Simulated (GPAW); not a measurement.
# Sb (Im-3m) in GPAW: a series of runs

Aim: see how the results for Sb move with the level of theory and the settings. Levels: r2SCAN, PBEsol. Tasks: equation of state, band structure.

Everything below comes from runs of GPAW 26.7.0. Logs are shortened: lines on timing, memory, paths and dates and some standing lists are left out, and cuts for length are marked. The log counts tension as positive stress, the text compression.

### 1 The structure

It takes space group Im-3m (No. 229, cubic). Conventional cell: a = 3.743 Å, b = 3.743 Å, c = 3.743 Å, α = 90.00°, β = 90.00°, γ = 90.00°. Sb (site symmetry m-3m) has 8 Sb at 3.24 Å as nearest neighbours.

This isn't the form of Sb at room conditions, which is rhombohedral.

### 2 Equation of state, r2SCAN

run.py

```python
from ase import Atoms
from ase.eos import EquationOfState
from ase.io import Trajectory
from ase.units import GPa
from gpaw import GPAW, PW

atoms = Atoms(['Sb'],
              cell=[[-1.8713408863, 1.8713408863, 1.8713408863],
                    [1.8713408863, -1.8713408863, 1.8713408863],
                    [1.8713408863, 1.8713408863, -1.8713408863]],
              scaled_positions=[[0.0, 0.0, 0.0]],
              pbc=True)

traj = Trajectory('eos.traj', 'w')
volumes, energies = [], []
for x in [0.94, 0.96, 0.98, 1.0, 1.02, 1.04, 1.06]:
    a = atoms.copy()
    a.set_cell(atoms.cell * x**(1 / 3), scale_atoms=True)
    calc = GPAW(mode=PW(600),
                xc='MGGA_X_R2SCAN+MGGA_C_R2SCAN',
                kpts={'size': (10, 10, 10), 'gamma': True},
                occupations={'name': 'fermi-dirac', 'width': 0.05},
                nbands=15,
                convergence={'density': 1e-05, 'energy': 1e-05},
                maxiter=150,
                txt=f'eos-{x:.2f}.txt')
    a.calc = calc
    energies.append(a.get_potential_energy(force_consistent=True))
    volumes.append(a.get_volume())
    p = -a.get_stress()[:3].mean() / GPa
    calc.write(f'eos-{x:.2f}.gpw')
    traj.write(a)
    print(f'{x:.2f} {volumes[-1]:10.4f} A^3 {energies[-1]:14.6f} eV {p:9.3f} GPa', flush=True)

v0, e0, B = EquationOfState(volumes, energies, eos='birchmurnaghan').fit()
print(f'V0 = {v0:.4f} A^3, E0 = {e0:.6f} eV, B0 = {B / GPa:.2f} GPa')
```

Potentials or basis: GPAW PAW data sets (gpaw-data 1.2.1), pw.

On the command line:

```bash
$ OMP_NUM_THREADS=1 python run.py
```

The program printed:

```text
__  _  _
 | _ |_)|_||  |
 |__||  | ||/\| - 26.7.0

Input parameters:
  mode=PW(ecut=600.0),
  convergence={'density': 1e-05, 'energy': 1e-05},
  kpts=MonkhorstPack(size=(10, 10, 10), gamma=True),
  maxiter=150,
  nbands=15,
  occupations=Occupations(name='fermi-dirac', width=0.05),
  xc=XC(name='MGGA_X_R2SCAN+MGGA_C_R2SCAN')

Diagonalizing LCAO Hamiltonian
Converting LCAO to pw mode

       Sb

Atoms  # Å, Bohr magnetons
|   | symbol |        x |        y |        z |    initial magnetic moments |
|---|--------|----------|----------|----------|-----------------------------|
| 0 |     Sb | 0.000000 | 0.000000 | 0.000000 | ( 0.0000,  0.0000,  0.0000) |

Unit cell  # Å
| periodic |         x |         y |         z |  lengths |     angles |
|----------|-----------|-----------|-----------|----------|------------|
|      yes | -1.833140 |  1.833140 |  1.833140 | 3.175091 | 109.471221 |
|      yes |  1.833140 | -1.833140 |  1.833140 | 3.175091 | 109.471221 |
|      yes |  1.833140 |  1.833140 | -1.833140 | 3.175091 | 109.471221 |

Number of symmetries: 48
Symmetry operations  # r_c * U_cc + t_c -> r_c
|    | kind |            matrix            |
|----|------|------------------------------|
|  0 |  σ   |  1, 1, 1,  0, 0,-1,  0,-1, 0 |
|  1 |  C4  |  1, 1, 1,  0, 0,-1, -1, 0, 0 |
|  2 |  C2  |  1, 1, 1,  0,-1, 0,  0, 0,-1 |
|  3 |  S6  |  1, 1, 1,  0,-1, 0, -1, 0, 0 |
|  4 |  S6  |  1, 1, 1, -1, 0, 0,  0, 0,-1 |
|  5 |  C4  |  1, 1, 1, -1, 0, 0,  0,-1, 0 |
|  6 |  E   |  1, 0, 0,  0, 1, 0,  0, 0, 1 |
|  7 |  σ   |  1, 0, 0,  0, 1, 0, -1,-1,-1 |
|  8 |  σ   |  1, 0, 0,  0, 0, 1,  0, 1, 0 |
|  9 |  C3  |  1, 0, 0,  0, 0, 1, -1,-1,-1 |
| 10 |  C3  |  1, 0, 0, -1,-1,-1,  0, 1, 0 |
| 11 |  σ   |  1, 0, 0, -1,-1,-1,  0, 0, 1 |
| 12 |  σ   |  0, 1, 0,  1, 0, 0,  0, 0, 1 |
| 13 |  C2  |  0, 1, 0,  1, 0, 0, -1,-1,-1 |
| 14 |  C3  |  0, 1, 0,  0, 0, 1,  1, 0, 0 |
| 15 |  S4  |  0, 1, 0,  0, 0, 1, -1,-1,-1 |
| 16 |  S4  |  0, 1, 0, -1,-1,-1,  1, 0, 0 |
| 17 |  C3  |  0, 1, 0, -1,-1,-1,  0, 0, 1 |
| 18 |  C3  |  0, 0, 1,  1, 0, 0,  0, 1, 0 |
| 19 |  S4  |  0, 0, 1,  1, 0, 0, -1,-1,-1 |
| 20 |  σ   |  0, 0, 1,  0, 1, 0,  1, 0, 0 |
| 21 |  C3  |  0, 0, 1,  0, 1, 0, -1,-1,-1 |
| 22 |  C2  |  0, 0, 1, -1,-1,-1,  1, 0, 0 |
| 23 |  S4  |  0, 0, 1, -1,-1,-1,  0, 1, 0 |
| 24 |  C4  |  0, 0,-1,  1, 1, 1,  0,-1, 0 |
| 25 |  σ   |  0, 0,-1,  1, 1, 1, -1, 0, 0 |
| 26 |  S6  |  0, 0,-1,  0,-1, 0,  1, 1, 1 |
| 27 |  C2  |  0, 0,-1,  0,-1, 0, -1, 0, 0 |
| 28 |  C4  |  0, 0,-1, -1, 0, 0,  1, 1, 1 |
| 29 |  S6  |  0, 0,-1, -1, 0, 0,  0,-1, 0 |
| 30 |  S6  |  0,-1, 0,  1, 1, 1,  0, 0,-1 |
| 31 |  C4  |  0,-1, 0,  1, 1, 1, -1, 0, 0 |
| 32 |  C4  |  0,-1, 0,  0, 0,-1,  1, 1, 1 |
| 33 |  S6  |  0,-1, 0,  0, 0,-1, -1, 0, 0 |
| 34 |  σ   |  0,-1, 0, -1, 0, 0,  1, 1, 1 |
| 35 |  C2  |  0,-1, 0, -1, 0, 0,  0, 0,-1 |
| 36 |  C2  | -1, 0, 0,  1, 1, 1,  0, 0,-1 |
| 37 |  S6  | -1, 0, 0,  1, 1, 1,  0,-1, 0 |
| 38 |  S6  | -1, 0, 0,  0, 0,-1,  1, 1, 1 |
| 39 |  C2  | -1, 0, 0,  0, 0,-1,  0,-1, 0 |
| 40 |  C2  | -1, 0, 0,  0,-1, 0,  1, 1, 1 |
| 41 |  i   | -1, 0, 0,  0,-1, 0,  0, 0,-1 |
| 42 |  S4  | -1,-1,-1,  1, 0, 0,  0, 1, 0 |
| 43 |  C3  | -1,-1,-1,  1, 0, 0,  0, 0, 1 |
| 44 |  C3  | -1,-1,-1,  0, 1, 0,  1, 0, 0 |
| 45 |  σ   | -1,-1,-1,  0, 1, 0,  0, 0, 1 |
| 46 |  S4  | -1,-1,-1,  0, 0, 1,  1, 0, 0 |
| 47 |  C2  | -1,-1,-1,  0, 0, 1,  0, 1, 0 |

BZ-sampling:
  Number of BZ points: 1000
  Number of IBZ points: 47

  Monkhorst-Pack size: [10, 10, 10]
  Monkhorst-Pack shift: [0.05, 0.05, 0.05]

K-points  # in reciprocal-cell coordinates
|     |                                coordinates |     weight |
|-----|--------------------------------------------|------------|
|   0 | (  0.00000000,   0.00000000,   0.00000000) | 0.00100000 |
|   1 | (  0.10000000,   0.00000000,   0.00000000) | 0.01200000 |
|   2 | (  0.10000000,   0.10000000,  -0.10000000) | 0.00600000 |
|   3 | (  0.20000000,   0.00000000,  -0.10000000) | 0.02400000 |
|   4 | (  0.20000000,   0.00000000,   0.00000000) | 0.01200000 |
|   5 | (  0.20000000,   0.10000000,  -0.10000000) | 0.02400000 |
|   6 | (  0.20000000,   0.20000000,  -0.20000000) | 0.00600000 |
|   7 | (  0.30000000,  -0.10000000,  -0.10000000) | 0.00800000 |
|   8 | (  0.30000000,   0.00000000,  -0.10000000) | 0.04800000 |
|   9 | (  0.30000000,   0.00000000,   0.00000000) | 0.01200000 |
| ... |                                            |            |
|  46 | (  0.50000000,   0.50000000,   0.50000000) | 0.00100000 |

Plane wave coefficients: 856
Cutoff: 600.0 eV

Spin-components: 1 (collinear spins)
Bands:           15
Projectors:      6
Spin-degeneracy: 2
Datatype:        complex128

Parallelization:
  kpt:    1
  domain: 1
  band:   1

Density:
  Valence electrons: 15.0
  Components: 1
  Grid points: [18 18 18]
  Charge: 0.0  # |e|

Potential:
  Grid points: [18 18 18]

species:
  Sb:
    name:    Antimony
    Z:       51.0
    valence: 15
    core:    36
    charge:  0.0  # [|e|]
    compensation charges:
      type: gauss
      rc: 0.36  # [Å]
      lmax: 2
    cutoffs:
      filter: 2.23  # [Å]
      core: 2.23  # [Å]
    projectors
    | kind |    occ | energy [eV] | rcut [Å] |
    |------|--------|-------------|----------|
    |   5s |  2.000 |     -12.815 |    1.154 |
    |   5p |  3.000 |      -4.830 |    1.233 |
    |   4d | 10.000 |     -33.514 |    1.196 |
    |    s |        |      14.396 |    1.154 |
    |    p |        |      22.381 |    1.233 |
    |    d |        |      -6.303 |    1.196 |

    Using partial waves for Sb as LCAO basis

Reference energy: -176281.558248  # eV

eigensolver:
  PPCG
  Converge bands: occupied
  niter=2

density mixing:
  MSR1-Mixer
  Pratt-step length: 0.05
  Maximum mixing coefficient: 0.75
  Old densities: 10
  SVD Regularization: 0.005
  Good broyden scale: 1.0
  Trust region scale: 1.0
  Backstep threshold: 4.0
  History deletion threshold: 6.0
  Fourier metric: weight=20.0, sigma=0.015

occupation numbers:
  Fermi-Dirac:
    width: 0.0500  # eV

poisson solver:
  ecut: 4800.0  # eV

xc functional:
  name: MGGA_X_R2SCAN+MGGA_C_R2SCAN with 2 nearest neighbor stencil

convergence criteria:
- Maximum integral of absolute [dens]ity change: 1e-05 electrons / valence electron
- Maximum [total energy] change in last 3 cyles: 1e-05 eV / valence electron
- Maximum integral of absolute [eigenst]ate change: 4e-08 eV^2 / valence electron
maximum number of iterations: 150

SCF iterations
|iter     | |      energy | eigst |  dens |
|---------|-|-------------|-------|-------|
|iter:   1| |  -20.535921 | +0.32 |       |
|iter:   2| |  -18.885913 | -0.97 | -1.87 |
|iter:   3| |  -18.895850 | -2.56 | -1.84 |
|iter:   4| |  -18.900904 | -2.80 | -2.08 |
|iter:   5| |  -18.901604 | -3.38 | -2.32 |
|iter:   6| |  -18.901550 | -4.56 | -2.51 |
|iter:   7| |  -18.901654c| -5.73 | -2.79 |
|iter:   8| |  -18.902028 | -4.15 | -2.86 |
|iter:   9| |  -18.902100 | -4.85 | -3.32 |
|iter:  10| |  -18.902124c| -4.95 | -3.68 |
|iter:  11| |  -18.902124c| -6.94 | -4.90 |
|iter:  12| |  -18.902124c| -7.51c| -5.48c|

Converged in 12 steps
Energy contributions relative to reference atoms: (reference = -176281.558248)

Energy contributions:
  Kinetic:           5.800439
  Coulomb:          -4.932159
  Zero:              0.020058
  External:          0.000000
  Xc:              -19.786274
  Entropy:          -0.008376
  Spinorbit:         0.000000
  ----------------------------
  Free energy:     -18.906312
  Extrapolated:    -18.902124

dipole moment: (-6.595995, -6.595995, -6.595995)  # |e|*Ang

Fermi level: 9.173
Eigenvalues  # (at kpt = [0.000, 0.000, 0.000])
| band index |      eig [eV] | occ [0-2] |
|------------|---------------|-----------|
|          0 |       -20.990 |     2.000 |
|          1 |       -20.990 |     2.000 |
|          2 |       -20.990 |     2.000 |
|          3 |       -20.881 |     2.000 |
|          4 |       -20.881 |     2.000 |
|          5 |        -5.016 |     2.000 |
|          6 |        15.721 |     0.000 |
|          7 |        15.721 |     0.000 |
|          8 |        15.721 |     0.000 |
|          9 |        21.312 |     0.000 |
|         10 |        21.312 |     0.000 |
|         11 |        21.312 |     0.000 |
|         12 |        22.048 |     0.000 |
|         13 |        22.048 |     0.000 |
|         14 |        22.048 |     0.000 |

No gap
No difference between direct/indirect transitions

Stress tensor  # eV/Ang^3
|         x |         y |         z |
|-----------|-----------|-----------|
| -0.045579 |  0.000000 | -0.000000 |
|  0.000000 | -0.045579 |  0.000000 |
| -0.000000 |  0.000000 | -0.045579 |

# Writing to eos-0.94.gpw (mode='')
```

Wall time 4.9 min (1 thread of AMD EPYC 7R43 (Zen 3), shared host); peak memory 0.76 GiB.

What came out:

| Quantity | Value |
| --- | --- |
| Equilibrium volume | 27.16 Å³/atom (rough: see the caveat) |
| Bulk modulus | 61 GPa (rough) |

Energy against volume, from the lowest point:
```
volume (Å³/atom)  energy (meV/atom)
          24.640              53.11
          25.165              32.07
          25.689              16.81
          26.213               6.71
          26.737               1.25
          27.262               0.00
          27.786               2.56
```

Caveat: the PAW data sets were made with another functional, which shifts forces and pressure a little. Spin-orbit coupling is left out, which matters for the levels of Sb.

(Part 1 of 2 ends here.)
